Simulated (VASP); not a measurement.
# K3SiF7 (P4/mbm) in VASP: a series of runs

One crystal, K3SiF7, is run at these levels: PBE; tasks: electric field gradients.

Program: VASP 6.6.1. These are calculated values, not measurements. Logs are shortened: lines on timing, memory, paths and dates and some standing lists are left out, and cuts for length are marked.

## (1) The crystal as given

Symmetry: P4/mbm, No. 127, tetragonal system. The conventional cell has a = 7.610 Å, b = 7.610 Å, c = 5.506 Å, α = 90.00°, β = 90.00°, γ = 90.00°. K (site symmetry m2m) has 10 F at 2.62 to 2.84 Å as nearest neighbours. K (site symmetry 4/m) has 6 F at 2.75 to 2.87 Å as nearest neighbours. Around Si (site symmetry mmm) lie 6 F at 1.69 to 1.70 Å. Around F (site symmetry m) lie 1 Si at 1.70 Å. Around F (site symmetry 4/m) lie 6 K at 2.75 to 2.76 Å. F (site symmetry m2m) has 1 Si at 1.69 Å as nearest neighbours.

The cell comes from a database or a generator and needn't be the stable form of this composition.

## (2) Electric field gradients, PBE

INCAR reads:

```
ALGO = Fast ; EDIFF = 1E-8
ENCUT = 520 ; GGA = PE
ISIF = 2 ; ISMEAR = -1
LASPH = True ; LCHARG = False
LEFG = True ; LREAL = Auto
LWAVE = False ; NBANDS = 97
NELM = 100 ; PREC = Accurate
SIGMA = 0.02
```

KPOINTS reads:

```
k-points
0
Gamma
  3 3 4
```

POSCAR reads:

```
K3SiF7
1.0
    7.6098237600      0.0000000000      0.0000000000
    0.0000000000      7.6098237600      0.0000000000
    0.0000000000      0.0000000000      5.5060517300
K Si F
6 2 14
Direct
    0.3075927700      0.8075927700      0.5000000000
    0.8075927700      0.6924072300      0.5000000000
    0.1924072300      0.3075927700      0.5000000000
    0.6924072300      0.1924072300      0.5000000000
    0.5000000000      0.5000000000      0.0000000000
    0.0000000000      0.0000000000      0.0000000000
    0.0000000000      0.5000000000      0.0000000000
    0.5000000000      0.0000000000      0.0000000000
    0.1104096200      0.6104096200      0.7800007900
    0.8895903800      0.3895903800      0.7800007900
    0.3895903800      0.1104096200      0.7800007900
    0.6104096200      0.8895903800      0.7800007900
    0.1104096200      0.6104096200      0.2199992100
    0.6104096200      0.8895903800      0.2199992100
    0.3895903800      0.1104096200      0.2199992100
    0.8895903800      0.3895903800      0.2199992100
    0.0000000000      0.0000000000      0.5000000000
    0.5000000000      0.5000000000      0.5000000000
    0.6573348000      0.1573348000      0.0000000000
    0.1573348000      0.3426652000      0.0000000000
    0.8426652000      0.6573348000      0.0000000000
    0.3426652000      0.8426652000      0.0000000000
```

Potentials or basis: VASP PAW PBE potentials, release 64 (K_sv, Si, F).

Launch:

```bash
> cat potpaw_PBE.64/K_sv/POTCAR potpaw_PBE.64/Si/POTCAR potpaw_PBE.64/F/POTCAR > POTCAR
> mpirun -np 1 vasp_std > vasp.out
```

OUTCAR:

```text
EDIFF = 1E-8
   ENCUT = 520
   GGA = PE
   ISIF = 2
   ISMEAR = -1
   LASPH = True
   LREAL = Auto
   NELM = 100
   PREC = Accurate

 ion  position               nearest neighbor table
   1  0.308  0.808  0.500-   9 2.62  13 2.62  17 2.76  18 2.76  22 2.78  22 2.78  12 2.84  11 2.84
                            14 2.84  15 2.84   8 3.44   8 3.44
   2  0.808  0.692  0.500-  12 2.62  14 2.62  17 2.76  18 2.76  21 2.78  21 2.78   9 2.84  13 2.84
                            10 2.84  16 2.84   7 3.44   7 3.44
   3  0.192  0.308  0.500-  11 2.62  15 2.62  17 2.76  18 2.76  20 2.78  20 2.78   9 2.84  13 2.84
                            10 2.84  16 2.84   7 3.44   7 3.44
   4  0.692  0.192  0.500-  10 2.62  16 2.62  17 2.76  18 2.76  19 2.78  19 2.78  12 2.84  14 2.84
                            15 2.84  11 2.84   8 3.44   8 3.44
   5  0.500  0.500  0.000-  18 2.75  18 2.75
   6  0.000  0.000  0.000-  17 2.75  17 2.75
   7  0.000  0.500  0.000-  20 1.69  21 1.69  13 1.70  16 1.70   9 1.70  10 1.70   2 3.44   3 3.44
                             2 3.44   3 3.44
   8  0.500  0.000  0.000-  19 1.69  22 1.69  14 1.70  15 1.70  11 1.70  12 1.70   1 3.44   4 3.44
                             1 3.44   4 3.44
   9  0.110  0.610  0.780-   7 1.70   1 2.62   3 2.84   2 2.84
  10  0.890  0.390  0.780-   7 1.70   4 2.62   2 2.84   3 2.84
  11  0.390  0.110  0.780-   8 1.70   3 2.62   4 2.84   1 2.84
  12  0.610  0.890  0.780-   8 1.70   2 2.62   4 2.84   1 2.84
  13  0.110  0.610  0.220-   7 1.70   1 2.62   3 2.84   2 2.84
  14  0.610  0.890  0.220-   8 1.70   2 2.62   4 2.84   1 2.84
  15  0.390  0.110  0.220-   8 1.70   3 2.62   4 2.84   1 2.84
  16  0.890  0.390  0.220-   7 1.70   4 2.62   2 2.84   3 2.84
  17  0.000  0.000  0.500-   6 2.75   6 2.75   3 2.76   4 2.76   1 2.76   2 2.76
  18  0.500  0.500  0.500-   5 2.75   5 2.75   3 2.76   4 2.76   1 2.76   2 2.76
  19  0.657  0.157  0.000-   8 1.69   4 2.78   4 2.78
  20  0.157  0.343  0.000-   7 1.69   3 2.78   3 2.78
  21  0.843  0.657  0.000-   7 1.69   2 2.78   2 2.78
  22  0.343  0.843  0.000-   8 1.69   1 2.78   1 2.78

  LATTYP: Found a simple tetragonal cell.
 ALAT       =     7.6098237600
 C/A-ratio  =     0.7235452362

  Lattice vectors:

 A1 = (   7.6098237600,   0.0000000000,   0.0000000000)
 A2 = (   0.0000000000,   7.6098237600,   0.0000000000)
 A3 = (   0.0000000000,   0.0000000000,   5.5060517300)

Analysis of symmetry for initial positions (statically):
=====================================================================
 Subroutine PRICEL returns:
 Original cell was already a primitive cell.

 Routine SETGRP: Setting up the symmetry group for a
 simple tetragonal supercell.

 Subroutine GETGRP returns: Found 16 space group operations
 (whereof  8 operations were pure point group operations)
 out of a pool of 16 trial point group operations.

The static configuration has the point symmetry C_4h.
 The point group associated with its full space group is D_4h.

Analysis of symmetry for dynamics (positions and initial velocities):
=====================================================================
 Subroutine PRICEL returns:
 Original cell was already a primitive cell.

 Routine SETGRP: Setting up the symmetry group for a
 simple tetragonal supercell.

 Subroutine GETGRP returns: Found 16 space group operations
 (whereof  8 operations were pure point group operations)
 out of a pool of 16 trial point group operations.

The dynamic configuration has the point symmetry C_4h.
 The point group associated with its full space group is D_4h.

 Subroutine INISYM returns: Found 16 space group operations
 (whereof  8 operations are pure point group operations),
 and found     1 'primitive' translations

----------------------------------------------------------------------------------------

                                     Primitive cell

  volume of cell :     318.8522

  direct lattice vectors                    reciprocal lattice vectors
     7.609823760  0.000000000  0.000000000     0.131409088  0.000000000  0.000000000
     0.000000000  7.609823760  0.000000000     0.000000000  0.131409088  0.000000000
[... 121 lines left out ...]
   NUPDOWN=      -1.0000    fix difference up-down
   EMIN   =  10.00;   EMAX   =-10.00  energy-range for DOS
   EFERMI =   0.00;   METHOD = LEGACY
   ISMEAR =    -1;   SIGMA  =   0.02  broadening in eV -4-tet -1-fermi 0-gaus
   EFERMI_NEDOS =   21; number of points for ismear=-14 and -15
   IALGO  =     68    algorithm
   IMIX   =      4    mixing-type and parameters
     AMIX     =   0.40;   BMIX     =  1.00
     AMIX_MAG =   1.60;   BMIX_MAG =  1.00
  volume/ion in A,a.u.               =      14.49        97.81
  Fermi-wavevector in a.u.,A,eV,Ry     =   1.300923  2.458388 23.026516  1.692401
  Thomas-Fermi vector in A             =   2.432090
   LORBIT       =      0    0 simple, 1 ext, 2 COOP (PROOUT), +10 PAW based schemes
   GGA     = PE    functional components
   LHFCALC =     F    Hartree Fock is set to
   AEXX    =    0.0000 exact exchange contribution
   IVDW    =     0    specifies the selected vdW correction
   LEPSILON=     F    determine dielectric tensor
   LRPA    =     F    only Hartree local field effects (RPA)
 non-spin polarized calculation
 RMM-DIIS sequential band-by-band and
  energy-cutoff  :      520.00
  volume of cell :      318.85
 maximum number of plane-waves:      8620
 NGX is ok and might be reduce to    60
   NGX = 29   NGY = 29   NGZ = 21

 number of electron     160.0000042 magnetization

 Free energy of the ion-electron system (eV)
  ---------------------------------------------------
  ext. energy  EPLUGINS =         0.00000000
  ---------------------------------------------------
  free energy    TOTEN  =      -109.42839027 eV

  energy without entropy =     -109.42839027  energy(sigma->0) =     -109.42839027

 E-fermi :  -0.5072     XC(G=0):  -9.1251

 val. band max:       -1.0803326940   @ k =   0.0000   0.0000   0.0000
 cond. band min:       5.2907744892   @ k =   0.0000   0.0000   0.0000
 fundamental gap:      6.3711071832
 Fermi energy:        -0.5072428671

 k-point     1 :       0.0000    0.0000    0.0000
  band No.  band energies     occupation
      1     -27.9800      2.00000
      2     -27.9741      2.00000
      3     -27.5277      2.00000
      4     -27.4907      2.00000
      5     -27.4907      2.00000
      6     -27.4767      2.00000
[... 844 lines left out ...]
     91       9.2559      0.00000
     92       9.2959      0.00000
 [bands above 92 left out]

------------------------ aborting loop because EDIFF is reached ----------------------------------------

  FORCE on cell =-STRESS in cart. coord.  units (eV):
  Direction    XX          YY          ZZ          XY          YZ          ZX
  --------------------------------------------------------------------------------------
  -------------------------------------------------------------------------------------
  Total        7.9150164      7.9150164      8.3196257      0.0000000      0.0000000     -0.0000000
  in kB       39.7715868     39.7715868     41.8046784      0.0000000      0.0000000     -0.0000000
  external PRESSURE =      40.4492840 kB  Pullay stress =       0.0000000 kB

 VOLUME and BASIS-vectors are now :
 -----------------------------------------------------------------------------
  energy-cutoff  :      520.00
  volume of cell :      318.85
      direct lattice vectors                 reciprocal lattice vectors
     7.609823760  0.000000000  0.000000000     0.131409088  0.000000000  0.000000000
     0.000000000  7.609823760  0.000000000     0.000000000  0.131409088  0.000000000
     0.000000000  0.000000000  5.506051730     0.000000000  0.000000000  0.181618345

 POSITION                                       TOTAL-FORCE (eV/Angst)
 -----------------------------------------------------------------------------------
      2.34073      6.14564      2.75303        -0.006808     -0.006808     -0.000000
      6.14564      5.26910      2.75303        -0.006808      0.006808      0.000000
      1.46419      2.34073      2.75303         0.006808     -0.006808     -0.000000
      5.26910      1.46419      2.75303         0.006808      0.006808      0.000000
      3.80491      3.80491      0.00000         0.000000      0.000000      0.000000
      0.00000      0.00000      0.00000         0.000000      0.000000      0.000000
[... 14 lines left out ...]
      6.41253      5.00220      0.00000        -0.310988      0.310988     -0.000000
      2.60762      6.41253      0.00000        -0.310988     -0.310988      0.000000
 -----------------------------------------------------------------------------------
    total drift:                                0.000000      0.000000      0.000000

  FREE ENERGIE OF THE ION-ELECTRON SYSTEM (eV)
  ---------------------------------------------------
  free  energy   TOTEN  =      -109.4283902723 eV

  energy  without entropy=     -109.4283902723  energy(sigma->0) =     -109.42839027

 Electric field gradients (V/A^2)
---------------------------------------------------------------------
 ion       V_xx      V_yy      V_zz      V_xy      V_xz      V_yz
---------------------------------------------------------------------
   1      -1.067    -1.067     2.133     1.379    -0.000    -0.000
   2      -1.067    -1.067     2.133    -1.379    -0.000    -0.000
   3      -1.067    -1.067     2.133    -1.379     0.000    -0.000
   4      -1.067    -1.067     2.133     1.379     0.000    -0.000
   5       8.209     8.209   -16.417     0.000    -0.000    -0.000
   6       8.209     8.209   -16.417     0.000     0.000    -0.000
[... 14 lines left out ...]
  21      27.511    27.511   -55.021   -77.920    -0.000     0.000
  22      27.511    27.511   -55.021    77.920    -0.000    -0.000
---------------------------------------------------------------------

 Electric field gradients after diagonalization (V/A^2)
 (convention: |V_zz| > |V_xx| > |V_yy|)
----------------------------------------------------------------------
 ion       V_xx      V_yy      V_zz     asymmetry (V_yy - V_xx)/ V_zz
----------------------------------------------------------------------
   1       2.133     0.312    -2.446       0.745
   2       2.133     0.312    -2.446       0.745
   3       2.133     0.312    -2.446       0.745
   4       2.133     0.312    -2.446       0.745
   5       8.209     8.209   -16.417       0.000
   6       8.209     8.209   -16.417       0.000
[... 14 lines left out ...]
  21     -55.021   -50.409   105.431       0.044
  22     -55.021   -50.409   105.431       0.044
----------------------------------------------------------------------

           NMR quadrupolar parameters

 Cq : quadrupolar parameter    Cq=e*Q*V_zz/h
 eta: asymmetry parameters     (V_yy - V_xx)/ V_zz
 Q  : nuclear electric quadrupole moment in mb (millibarn)
----------------------------------------------------------------------
 ion       Cq(MHz)       eta       Q (mb)
----------------------------------------------------------------------
   1      -0.006       0.745       1.000
   2      -0.006       0.745       1.000
   3      -0.006       0.745       1.000
   4      -0.006       0.745       1.000
   5      -0.040       0.000       1.000
   6      -0.040       0.000       1.000
[... 14 lines left out ...]
  21       0.255       0.044       1.000
  22       0.255       0.044       1.000
----------------------------------------------------------------------
```

It took 8.6 min on 1 thread of Intel Xeon 6975P-C (Granite Rapids), shared host; peak memory 0.47 GiB.

What came out:

| Quantity | Value |
| --- | --- |
| Free energy | -109.4284 eV |
| Pressure | 4.0 GPa |
| Largest force | 0.440 eV/Å |
| Band gap on the k mesh | 6.37 eV, direct |

Forces in eV/Å, atoms in the order of the input:
```
K   -0.007 -0.007  0.000
K   -0.007  0.007  0.000
K    0.007 -0.007  0.000
K    0.007  0.007  0.000
K    0.000  0.000  0.000
K    0.000  0.000  0.000
Si   0.000  0.000  0.000
Si   0.000  0.000  0.000
F    0.215  0.215 -0.306
F   -0.215 -0.215 -0.306
F   -0.215  0.215 -0.306
F    0.215 -0.215 -0.306
F    0.215  0.215  0.306
F    0.215 -0.215  0.306
F   -0.215  0.215  0.306
F   -0.215 -0.215  0.306
F    0.000  0.000  0.000
F    0.000  0.000  0.000
F    0.311  0.311  0.000
F    0.311 -0.311  0.000
F   -0.311  0.311  0.000
F   -0.311 -0.311  0.000
```

Levels at points of the mesh, in eV from the valence-band top:
```
           k point  band 76  band 77  band 78  band 79  band 80  band 81  band 82  band 83  band 84  band 85
(0.00, 0.00, 0.00)    -0.23    -0.04    -0.03     0.00     0.00     6.37     9.02     9.02     9.04     9.07
(0.00, 0.00, 0.50)    -0.31    -0.25    -0.25    -0.02    -0.02     8.01     8.26     9.29     9.34     9.50
```

Electric field gradients, principal values (V/Å²):
```
atom      Vxx      Vyy      Vzz
 1 K    0.312    2.133   -2.446
 2 K    0.312    2.133   -2.446
 3 K    0.312    2.133   -2.446
 4 K    0.312    2.133   -2.446
 5 K    8.209    8.209  -16.417
 6 K    8.209    8.209  -16.417
7 Si   -0.548   -2.439    2.987
8 Si   -0.548   -2.439    2.987
 9 F  -51.665  -63.086  114.751
10 F  -51.665  -63.086  114.751
11 F  -51.665  -63.086  114.751
12 F  -51.665  -63.086  114.751
13 F  -51.665  -63.086  114.751
14 F  -51.665  -63.086  114.751
15 F  -51.665  -63.086  114.751
16 F  -51.665  -63.086  114.751
17 F   -2.210   -2.210    4.421
18 F   -2.210   -2.210    4.421
19 F  -50.409  -55.021  105.431
20 F  -50.409  -55.021  105.431
21 F  -50.409  -55.021  105.431
22 F  -50.409  -55.021  105.431
```

Caveat: an odd mesh through Γ misses points on the zone boundary, where band edges often lie. As with any semilocal functional, this PBE gap is likely too small.

(Part 1 of 2 ends here.)
